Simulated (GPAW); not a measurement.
# AlAs (F-43m) in GPAW: settings compared

One crystal, AlAs, is run at these levels: LDA, PBE; tasks: single point.

All numbers are computed with GPAW 26.7.0; they aren't measurements. Logs are shortened: lines on timing, memory, paths and dates and some standing lists are left out, and cuts for length are marked. The log counts tension as positive stress, the text compression.

## 1. The structure

It takes space group F-43m (No. 216, cubic). The conventional cell has a = 5.661 Å, b = 5.661 Å, c = 5.661 Å, α = 90.00°, β = 90.00°, γ = 90.00°. As (site symmetry -43m) has 4 Al at 2.45 Å as nearest neighbours. Around Al (site symmetry -43m) lie 4 As at 2.45 Å.

## 2. Single point, LDA

The input, run.py:

```python
from ase import Atoms
from ase.dft.bandgap import bandgap
from ase.io import write
from ase.units import GPa
from gpaw import GPAW, PW

atoms = Atoms(['As', 'Al'],
              cell=[[0.0, 2.8304, 2.8304],
                    [2.8304, 0.0, 2.8304],
                    [2.8304, 2.8304, 0.0]],
              scaled_positions=[[0.75, 0.75, 0.75],
                                [0.0, 0.0, 0.0]],
              pbc=True)

calc = GPAW(mode=PW(450),
            xc='LDA',
            kpts={'size': (7, 7, 7), 'gamma': True},
            occupations={'name': 'fermi-dirac', 'width': 0.05},
            nbands=11,
            maxiter=120,
            txt='gpaw.txt')
atoms.calc = calc
energy = atoms.get_potential_energy()
forces = atoms.get_forces()
stress = atoms.get_stress()
calc.write('gs.gpw')
write('result.traj', atoms)
print(f'Energy: {energy:.6f} eV')
print('Forces (eV/A):')
print(forces.round(4))
print('Stress (GPa):', (stress / GPa).round(3))
print('Fermi level:', round(calc.get_fermi_level(), 4), 'eV')
print(f'Gap: {bandgap(calc)[0]:.4f} eV, direct: {bandgap(calc, direct=True)[0]:.4f} eV')
```

Potentials or basis: the program's PAW data sets (release 1.2.1) made for this functional, pw.

Launch:

```sh
OMP_NUM_THREADS=1 python run.py
```

gpaw.txt:

```text
__  _  _
 | _ |_)|_||  |
 |__||  | ||/\| - 26.7.0

Input parameters:
  mode=PW(ecut=450.00000000000006),
  kpts=MonkhorstPack(size=(7, 7, 7), gamma=True),
  maxiter=120,
  nbands=11,
  occupations=Occupations(name='fermi-dirac', width=0.05),
  xc=XC(name='LDA')

Diagonalizing LCAO Hamiltonian
Converting LCAO to pw mode

                    As

       Al

Atoms  # Å, Bohr magnetons
|   | symbol |        x |        y |        z |    initial magnetic moments |
|---|--------|----------|----------|----------|-----------------------------|
| 0 |     As | 4.245600 | 4.245600 | 4.245600 | ( 0.0000,  0.0000,  0.0000) |
| 1 |     Al | 0.000000 | 0.000000 | 0.000000 | ( 0.0000,  0.0000,  0.0000) |

Unit cell  # Å
| periodic |        x |        y |        z |  lengths |    angles |
|----------|----------|----------|----------|----------|-----------|
|      yes | 0.000000 | 2.830400 | 2.830400 | 4.002790 | 60.000000 |
|      yes | 2.830400 | 0.000000 | 2.830400 | 4.002790 | 60.000000 |
|      yes | 2.830400 | 2.830400 | 0.000000 | 4.002790 | 60.000000 |

Number of symmetries: 24
Symmetry operations  # r_c * U_cc + t_c -> r_c
|    | kind |            matrix            |
|----|------|------------------------------|
|  0 |  E   |  1, 0, 0,  0, 1, 0,  0, 0, 1 |
|  1 |  σ   |  1, 0, 0,  0, 0, 1,  0, 1, 0 |
|  2 |  σ   |  1, 0,-1,  0, 1,-1,  0, 0,-1 |
|  3 |  C3  |  1, 0,-1,  0, 0,-1,  0, 1,-1 |
|  4 |  C3  |  1,-1, 0,  0,-1, 1,  0,-1, 0 |
|  5 |  σ   |  1,-1, 0,  0,-1, 0,  0,-1, 1 |
|  6 |  σ   |  0, 1, 0,  1, 0, 0,  0, 0, 1 |
|  7 |  C3  |  0, 1, 0,  0, 0, 1,  1, 0, 0 |
|  8 |  C2  |  0, 1,-1,  1, 0,-1,  0, 0,-1 |
|  9 |  S4  |  0, 1,-1,  0, 0,-1,  1, 0,-1 |
| 10 |  C3  |  0, 0, 1,  1, 0, 0,  0, 1, 0 |
| 11 |  σ   |  0, 0, 1,  0, 1, 0,  1, 0, 0 |
| 12 |  S4  |  0, 0,-1,  1, 0,-1,  0, 1,-1 |
| 13 |  C3  |  0, 0,-1,  0, 1,-1,  1, 0,-1 |
| 14 |  S4  |  0,-1, 1,  1,-1, 0,  0,-1, 0 |
| 15 |  C2  |  0,-1, 1,  0,-1, 0,  1,-1, 0 |
| 16 |  C3  |  0,-1, 0,  1,-1, 0,  0,-1, 1 |
| 17 |  S4  |  0,-1, 0,  0,-1, 1,  1,-1, 0 |
| 18 |  S4  | -1, 1, 0, -1, 0, 1, -1, 0, 0 |
| 19 |  C3  | -1, 1, 0, -1, 0, 0, -1, 0, 1 |
| 20 |  C3  | -1, 0, 1, -1, 1, 0, -1, 0, 0 |
| 21 |  S4  | -1, 0, 1, -1, 0, 0, -1, 1, 0 |
| 22 |  σ   | -1, 0, 0, -1, 1, 0, -1, 0, 1 |
| 23 |  C2  | -1, 0, 0, -1, 0, 1, -1, 1, 0 |

BZ-sampling:
  Number of BZ points: 343
  Number of IBZ points: 20

  Monkhorst-Pack size: [7, 7, 7]
  Monkhorst-Pack shift: [0, 0, 0]

K-points  # in reciprocal-cell coordinates
|     |                                coordinates |     weight |
|-----|--------------------------------------------|------------|
|   0 | (  0.00000000,   0.00000000,   0.00000000) | 0.00291545 |
|   1 | (  0.14285714,   0.14285714,   0.00000000) | 0.01749271 |
|   2 | (  0.14285714,   0.14285714,   0.14285714) | 0.02332362 |
|   3 | (  0.28571429,   0.14285714,   0.14285714) | 0.03498542 |
|   4 | (  0.28571429,   0.28571429,   0.00000000) | 0.01749271 |
|   5 | (  0.28571429,   0.28571429,   0.14285714) | 0.06997085 |
|   6 | (  0.28571429,   0.28571429,   0.28571429) | 0.02332362 |
|   7 | (  0.42857143,  -0.28571429,  -0.28571429) | 0.03498542 |
|   8 | (  0.42857143,   0.28571429,  -0.42857143) | 0.13994169 |
|   9 | (  0.42857143,   0.28571429,  -0.28571429) | 0.06997085 |
| ... |                                            |            |
|  19 | (  0.42857143,   0.42857143,   0.42857143) | 0.02332362 |

Plane wave coefficients: 998
Cutoff: 450.00000000000006 eV

Spin-components: 1 (collinear spins)
Bands:           11
Projectors:      10
Spin-degeneracy: 2
Datatype:        complex128

Parallelization:
  kpt:    1
  domain: 1
  band:   1

Density:
  Valence electrons: 8.0
  Components: 1
  Grid points: [20 20 20]
  Charge: 0.0  # |e|

Potential:
  Grid points: [20 20 20]

species:
  As:
    name:    Arsenic
    Z:       33.0
    valence: 5
    core:    28
    charge:  0.0  # [|e|]
    compensation charges:
      type: gauss
      rc: 0.33  # [Å]
      lmax: 2
    cutoffs:
      filter: 1.87  # [Å]
      core: 2.96  # [Å]
    projectors
    | kind |    occ | energy [eV] | rcut [Å] |
    |------|--------|-------------|----------|
    |   4s |  2.000 |     -14.691 |    1.058 |
    |   4p |  3.000 |      -5.342 |    1.058 |
    |    s |        |      12.520 |    1.058 |
    |    p |        |      21.869 |    1.058 |
    |    d |        |       0.000 |    1.058 |

    Using partial waves for As as LCAO basis

  Al:
    name:    Aluminium
    Z:       13.0
    valence: 3
    core:    10
    charge:  0.0  # [|e|]
    compensation charges:
      type: gauss
      rc: 0.34  # [Å]
      lmax: 2
    cutoffs:
      filter: 1.91  # [Å]
      core: 2.36  # [Å]
    projectors
    | kind |    occ | energy [eV] | rcut [Å] |
    |------|--------|-------------|----------|
    |   3s |  2.000 |      -7.830 |    1.085 |
    |   3p |  1.000 |      -2.783 |    1.085 |
    |    s |        |      19.382 |    1.085 |
    |    p |        |      24.428 |    1.085 |
    |    d |        |       0.000 |    1.085 |

    Using partial waves for Al as LCAO basis

Reference energy: -67998.329131  # eV

eigensolver:
  PPCG
  Converge bands: occupied
  niter=2

density mixing:
  MSR1-Mixer
  Pratt-step length: 0.05
  Maximum mixing coefficient: 0.75
  Old densities: 10
  SVD Regularization: 0.005
  Good broyden scale: 1.0
  Trust region scale: 1.0
  Backstep threshold: 4.0
  History deletion threshold: 6.0
  Fourier metric: weight=20.0, sigma=0.015

occupation numbers:
  Fermi-Dirac:
    width: 0.0500  # eV

poisson solver:
  ecut: 3600.0000000000005  # eV

xc functional:
  name: None

convergence criteria:
- Maximum [total energy] change in last 3 cyles: 0.0005 eV / valence electron
- Maximum integral of absolute [dens]ity change: 0.0001 electrons / valence electron
- Maximum integral of absolute [eigenst]ate change: 4e-08 eV^2 / valence electron
maximum number of iterations: 120

SCF iterations
|iter     | |      energy | eigst |  dens |
|---------|-|-------------|-------|-------|
|iter:   1| |  -10.710497 | -0.42 |       |
|iter:   2| |  -10.675864 | -2.66 | -0.82 |
|iter:   3| |  -10.503210 | -2.09 | -0.85 |
|iter:   4| |  -10.500211 | -3.65 | -1.49 |
|iter:   5| |  -10.499984c| -4.71 | -2.05 |
|iter:   6| |  -10.499975c| -6.09 | -2.84 |
|iter:   7| |  -10.499976c| -7.67c| -3.75 |
|iter:   8| |  -10.499976c| -7.70c| -4.16c|

Converged in 8 steps
Energy contributions relative to reference atoms: (reference = -67998.329131)

Energy contributions:
  Kinetic:          19.570336
  Coulomb:         -17.488721
  Zero:             -0.008708
  External:          0.000000
  Xc:              -12.572882
  Entropy:          -0.000000
  Spinorbit:         0.000000
  ----------------------------
  Free energy:     -10.499976
  Extrapolated:    -10.499976

dipole moment: (-6.425874, -6.425874, -6.425874)  # |e|*Ang

Fermi level: 4.781
Eigenvalues  # (at kpt = [0.000, 0.000, 0.000])
| band index |      eig [eV] | occ [0-2] |
|------------|---------------|-----------|
|          0 |        -7.838 |     2.000 |
|          1 |         4.068 |     2.000 |
|          2 |         4.068 |     2.000 |
|          3 |         4.068 |     2.000 |
|          4 |         5.937 |     0.000 |
|          5 |         8.329 |     0.000 |
|          6 |         8.329 |     0.000 |
|          7 |         8.329 |     0.000 |
|          8 |        12.736 |     0.000 |
|          9 |        13.141 |     0.000 |
|         10 |        13.141 |     0.000 |

Gap: 1.453 eV
Transition (v -> c):
  (s=0, k=0, n=3, [0.00, 0.00, 0.00]) -> (s=0, k=16, n=4, [0.43, 0.43, 0.00])
Direct/indirect transitions are different
Direct gap: 1.869 eV
Transition at: (s=0, k=0, n=3, [0.00, 0.00, 0.00])

Forces  # eV/Ang
|       x |        y |        z |
|---------|----------|----------|
| 0.00000 | -0.00000 |  0.00000 |  # As   0
| 0.00000 |  0.00000 | -0.00000 |  # Al   1

Stress tensor  # eV/Ang^3
|         x |         y |         z |
|-----------|-----------|-----------|
|  0.005989 | -0.000000 | -0.000000 |
| -0.000000 |  0.005989 |  0.000000 |
| -0.000000 |  0.000000 |  0.005989 |

# Writing to gs.gpw (mode='')
```

Wall time 3.3 s (1 thread of Arm Neoverse V2, shared host); peak memory 0.13 GiB.

Results:

```
Free energy            : -10.5000 eV
Pressure               : -1.0 GPa
Band gap on the k mesh : 1.45 eV, indirect (least direct gap 1.87 eV)
```

Levels at points of the mesh, in eV from the valence-band top:
| k point | band 2 | band 3 | band 4 | band 5 | band 6 | band 7 |
| --- | --- | --- | --- | --- | --- | --- |
| (0.00, 0.00, 0.00) | 0.00 | 0.00 | 0.00 | 1.87 | 4.26 | 4.26 |

Caveat: the cutoff is short for stress and forces, so pressures can be off by a GPa or more; an odd mesh through Γ misses points on the zone boundary, where band edges often lie.

## 3. Single point, PBE

run.py, as its differences from that of step 2:

```diff
@@ -15,3 +15,3 @@
 calc = GPAW(mode=PW(450),
-            xc='LDA',
+            xc='PBE',
             kpts={'size': (7, 7, 7), 'gamma': True},
```

Potentials or basis: GPAW PAW data sets (gpaw-data 1.2.1), pw.

Launch:

```sh
OMP_NUM_THREADS=1 python run.py
```

gpaw.txt:

```text
__  _  _
 | _ |_)|_||  |
 |__||  | ||/\| - 26.7.0

Input parameters:
  mode=PW(ecut=450.00000000000006),
  kpts=MonkhorstPack(size=(7, 7, 7), gamma=True),
  maxiter=120,
  nbands=11,
  occupations=Occupations(name='fermi-dirac', width=0.05),
  xc=XC(name='PBE')

Diagonalizing LCAO Hamiltonian
Converting LCAO to pw mode

                    As

       Al

Atoms  # Å, Bohr magnetons
|   | symbol |        x |        y |        z |    initial magnetic moments |
|---|--------|----------|----------|----------|-----------------------------|
| 0 |     As | 4.245600 | 4.245600 | 4.245600 | ( 0.0000,  0.0000,  0.0000) |
| 1 |     Al | 0.000000 | 0.000000 | 0.000000 | ( 0.0000,  0.0000,  0.0000) |

Unit cell  # Å
| periodic |        x |        y |        z |  lengths |    angles |
|----------|----------|----------|----------|----------|-----------|
|      yes | 0.000000 | 2.830400 | 2.830400 | 4.002790 | 60.000000 |
|      yes | 2.830400 | 0.000000 | 2.830400 | 4.002790 | 60.000000 |
|      yes | 2.830400 | 2.830400 | 0.000000 | 4.002790 | 60.000000 |

Number of symmetries: 24
Symmetry operations  # r_c * U_cc + t_c -> r_c
|    | kind |            matrix            |
|----|------|------------------------------|
|  0 |  E   |  1, 0, 0,  0, 1, 0,  0, 0, 1 |
|  1 |  σ   |  1, 0, 0,  0, 0, 1,  0, 1, 0 |
|  2 |  σ   |  1, 0,-1,  0, 1,-1,  0, 0,-1 |
|  3 |  C3  |  1, 0,-1,  0, 0,-1,  0, 1,-1 |
|  4 |  C3  |  1,-1, 0,  0,-1, 1,  0,-1, 0 |
|  5 |  σ   |  1,-1, 0,  0,-1, 0,  0,-1, 1 |
|  6 |  σ   |  0, 1, 0,  1, 0, 0,  0, 0, 1 |
|  7 |  C3  |  0, 1, 0,  0, 0, 1,  1, 0, 0 |
|  8 |  C2  |  0, 1,-1,  1, 0,-1,  0, 0,-1 |
|  9 |  S4  |  0, 1,-1,  0, 0,-1,  1, 0,-1 |
| 10 |  C3  |  0, 0, 1,  1, 0, 0,  0, 1, 0 |
| 11 |  σ   |  0, 0, 1,  0, 1, 0,  1, 0, 0 |
| 12 |  S4  |  0, 0,-1,  1, 0,-1,  0, 1,-1 |
| 13 |  C3  |  0, 0,-1,  0, 1,-1,  1, 0,-1 |
| 14 |  S4  |  0,-1, 1,  1,-1, 0,  0,-1, 0 |
| 15 |  C2  |  0,-1, 1,  0,-1, 0,  1,-1, 0 |
| 16 |  C3  |  0,-1, 0,  1,-1, 0,  0,-1, 1 |
| 17 |  S4  |  0,-1, 0,  0,-1, 1,  1,-1, 0 |
| 18 |  S4  | -1, 1, 0, -1, 0, 1, -1, 0, 0 |
| 19 |  C3  | -1, 1, 0, -1, 0, 0, -1, 0, 1 |
| 20 |  C3  | -1, 0, 1, -1, 1, 0, -1, 0, 0 |
| 21 |  S4  | -1, 0, 1, -1, 0, 0, -1, 1, 0 |
| 22 |  σ   | -1, 0, 0, -1, 1, 0, -1, 0, 1 |
| 23 |  C2  | -1, 0, 0, -1, 0, 1, -1, 1, 0 |

BZ-sampling:
  Number of BZ points: 343
  Number of IBZ points: 20

  Monkhorst-Pack size: [7, 7, 7]
  Monkhorst-Pack shift: [0, 0, 0]

K-points  # in reciprocal-cell coordinates
|     |                                coordinates |     weight |
|-----|--------------------------------------------|------------|
|   0 | (  0.00000000,   0.00000000,   0.00000000) | 0.00291545 |
|   1 | (  0.14285714,   0.14285714,   0.00000000) | 0.01749271 |
|   2 | (  0.14285714,   0.14285714,   0.14285714) | 0.02332362 |
|   3 | (  0.28571429,   0.14285714,   0.14285714) | 0.03498542 |
|   4 | (  0.28571429,   0.28571429,   0.00000000) | 0.01749271 |
|   5 | (  0.28571429,   0.28571429,   0.14285714) | 0.06997085 |
|   6 | (  0.28571429,   0.28571429,   0.28571429) | 0.02332362 |
|   7 | (  0.42857143,  -0.28571429,  -0.28571429) | 0.03498542 |
|   8 | (  0.42857143,   0.28571429,  -0.42857143) | 0.13994169 |
|   9 | (  0.42857143,   0.28571429,  -0.28571429) | 0.06997085 |
| ... |                                            |            |
|  19 | (  0.42857143,   0.42857143,   0.42857143) | 0.02332362 |

Plane wave coefficients: 998
Cutoff: 450.00000000000006 eV

Spin-components: 1 (collinear spins)
Bands:           11
Projectors:      10
Spin-degeneracy: 2
Datatype:        complex128

Parallelization:
  kpt:    1
  domain: 1
  band:   1

Density:
  Valence electrons: 8.0
  Components: 1
  Grid points: [20 20 20]
  Charge: 0.0  # |e|

Potential:
  Grid points: [20 20 20]

species:
  As:
    name:    Arsenic
    Z:       33.0
    valence: 5
    core:    28
    charge:  0.0  # [|e|]
    compensation charges:
      type: gauss
      rc: 0.33  # [Å]
      lmax: 2
    cutoffs:
      filter: 1.87  # [Å]
      core: 2.96  # [Å]
    projectors
    | kind |    occ | energy [eV] | rcut [Å] |
    |------|--------|-------------|----------|
    |   4s |  2.000 |     -14.487 |    1.058 |
    |   4p |  3.000 |      -5.196 |    1.058 |
    |    s |        |      12.725 |    1.058 |
    |    p |        |      22.016 |    1.058 |
    |    d |        |       0.000 |    1.058 |

    Using partial waves for As as LCAO basis

  Al:
    name:    Aluminium
    Z:       13.0
    valence: 3
    core:    10
    charge:  0.0  # [|e|]
    compensation charges:
      type: gauss
      rc: 0.34  # [Å]
      lmax: 2
    cutoffs:
      filter: 1.91  # [Å]
      core: 2.36  # [Å]
    projectors
    | kind |    occ | energy [eV] | rcut [Å] |
    |------|--------|-------------|----------|
    |   3s |  2.000 |      -7.753 |    1.085 |
    |   3p |  1.000 |      -2.712 |    1.085 |
    |    s |        |      19.459 |    1.085 |
    |    p |        |      24.499 |    1.085 |
    |    d |        |       0.000 |    1.085 |

    Using partial waves for Al as LCAO basis

Reference energy: -68106.396865  # eV

eigensolver:
  PPCG
  Converge bands: occupied
  niter=2

density mixing:
  MSR1-Mixer
  Pratt-step length: 0.05
  Maximum mixing coefficient: 0.75
  Old densities: 10
  SVD Regularization: 0.005
  Good broyden scale: 1.0
  Trust region scale: 1.0
  Backstep threshold: 4.0
  History deletion threshold: 6.0
  Fourier metric: weight=20.0, sigma=0.015

occupation numbers:
  Fermi-Dirac:
    width: 0.0500  # eV

poisson solver:
  ecut: 3600.0000000000005  # eV

xc functional:
  name: PBE with 2 nearest neighbor stencil

convergence criteria:
- Maximum [total energy] change in last 3 cyles: 0.0005 eV / valence electron
- Maximum integral of absolute [dens]ity change: 0.0001 electrons / valence electron
- Maximum integral of absolute [eigenst]ate change: 4e-08 eV^2 / valence electron
maximum number of iterations: 120

SCF iterations
|iter     | |      energy | eigst |  dens |
|---------|-|-------------|-------|-------|
|iter:   1| |   -9.474524 | -0.44 |       |
|iter:   2| |   -9.450239 | -2.66 | -0.83 |
|iter:   3| |   -9.346703 | -2.06 | -0.86 |
|iter:   4| |   -9.347781 | -3.49 | -1.46 |
|iter:   5| |   -9.347944c| -4.57 | -2.02 |
|iter:   6| |   -9.347955c| -6.14 | -2.83 |
|iter:   7| |   -9.347955c| -7.69c| -3.76 |
|iter:   8| |   -9.347956c| -8.56c| -4.18c|

Converged in 8 steps
Energy contributions relative to reference atoms: (reference = -68106.396865)

Energy contributions:
  Kinetic:          19.519921
  Coulomb:         -17.294468
  Zero:             -0.014752
  External:          0.000000
  Xc:              -11.558657
  Entropy:          -0.000000
  Spinorbit:         0.000000
  ----------------------------
  Free energy:      -9.347956
  Extrapolated:     -9.347956

dipole moment: (-6.361123, -6.361123, -6.361123)  # |e|*Ang

Fermi level: 5.067
Eigenvalues  # (at kpt = [0.000, 0.000, 0.000])
| band index |      eig [eV] | occ [0-2] |
|------------|---------------|-----------|
|          0 |        -7.550 |     2.000 |
|          1 |         4.311 |     2.000 |
|          2 |         4.311 |     2.000 |
|          3 |         4.311 |     2.000 |
|          4 |         6.375 |     0.000 |
|          5 |         8.603 |     0.000 |
|          6 |         8.603 |     0.000 |
|          7 |         8.603 |     0.000 |
|          8 |        13.222 |     0.000 |
|          9 |        13.347 |     0.000 |
|         10 |        13.347 |     0.000 |

Gap: 1.542 eV
Transition (v -> c):
  (s=0, k=0, n=3, [0.00, 0.00, 0.00]) -> (s=0, k=16, n=4, [0.43, 0.43, 0.00])
Direct/indirect transitions are different
Direct gap: 2.064 eV
Transition at: (s=0, k=0, n=3, [0.00, 0.00, 0.00])

Forces  # eV/Ang
|        x |        y |        z |
|----------|----------|----------|
| -0.00000 | -0.00000 |  0.00000 |  # As   0
| -0.00000 |  0.00000 | -0.00000 |  # Al   1

Stress tensor  # eV/Ang^3
|         x |         y |         z |
|-----------|-----------|-----------|
| -0.018155 |  0.000000 |  0.000000 |
|  0.000000 | -0.018155 | -0.000000 |
|  0.000000 | -0.000000 | -0.018155 |

# Writing to gs.gpw (mode='')
```

Run time: 3.7 s. Hardware: 1 thread of Arm Neoverse V2, shared host; peak memory 0.13 GiB.

Results:

| Item | Value |
| --- | --- |
| Free energy | -9.3480 eV |
| Pressure | 2.9 GPa |
| Band gap on the k mesh | 1.54 eV, indirect (least direct gap 2.06 eV) |

Caveat: the cutoff is short for stress and forces, so pressures can be off by a GPa or more; an odd mesh through Γ misses points on the zone boundary, where band edges often lie.
